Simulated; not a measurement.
Runs of the program on AgPt3. Symmetry: Pm-3m, No. 221, cubic system. Conventional cell: a = 3.900 Å, b = 3.900 Å, c = 3.900 Å, α = 90.00°, β = 90.00°, γ = 90.00°. Pt (site symmetry 4/mmm) has 8 Pt at 2.76 Å and 4 Ag at 2.76 Å as nearest neighbours. Around Ag (site symmetry m-3m) lie 12 Pt at 2.76 Å.

```tsv
task	level	cutoff (eV)	basis error allowed	pressure (GPa)
band structure	LDA	254	0.002 eV/atom	2.2
single point	PBEsol	274	0.001 eV/atom	7.9
band structure	PBEsol	254	0.002 eV/atom	7.9
band structure	r2SCAN	254	0.002 eV/atom	(a)
```

Alike in all rows: potentials or basis all-electron LAPW, scalar-relativistic; no spin polarisation; cell as given; k mesh 7 × 7 × 7; smearing fermi-dirac 0.05 eV.

Problem. Estimate the missing entries.

Solution. (a) 13.2.

Not every run made on this cell is shown here.

Run times: 4 timed runs behind this (inputs of 4 atoms) needed 31 to 58 s of wall time each, on 2 threads of Arm Neoverse V1. The hosts were shared, and the program was a development build.
